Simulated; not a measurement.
The calculation used DFT PBEsol, scalar-relativistic, plane waves, PAW.

Plane waves to 420 eV, a k mesh through Γ of 8×8×6 on the computed 4-atom cell and Gaussian smearing (0.05 eV); no spin polarisation.

```
CELL_PARAMETERS angstrom
4.55797 -0.01634 0.01812
-0.01634 4.53104 -0.02406
0.02567 -0.03407 6.53363
ATOMIC_POSITIONS crystal
Sn 0.51213 0.50202 0.50039
Te 0.00869 0.99480 0.49802
Te 0.49380 0.51022 0.00307
Pb 0.98539 0.99295 0.99853
```

Q: Is this geometry at equilibrium? Which atom feels the largest force?

A: It isn't. Atom 3 (Te) feels (0.00, -0.13, -0.02) eV/Å, 0.128 eV/Å in size.

Q: Give all forces and the stress.

A:
```json
{"atom": "Sn1", "Fx": "-0.017", "Fy": "-0.008", "Fz": "-0.010"}
{"atom": "Te2", "Fx": "-0.032", "Fy": "0.047", "Fz": "0.034"}
{"atom": "Te3", "Fx": "-0.002", "Fy": "-0.127", "Fz": "-0.016"}
{"atom": "Pb4", "Fx": "0.051", "Fy": "0.087", "Fz": "-0.008"}
```
Stress (GPa, compression positive):
```
-1.19  0.46 -0.11
 0.46 -1.00  0.17
-0.11  0.17 -2.87
```

Spin–orbit coupling is left out, which can shift energies with elements as heavy as these.

The PBEsol single point behind this (4 atoms in its input) took 89 s of wall time on one thread (processor not recorded). Launch command: `dft run input.yaml --threads 1 --pin off --max-ram 1331MiB --backend cpu --events-out ev --progress --plain --runs-dir out`. The program was a development build.
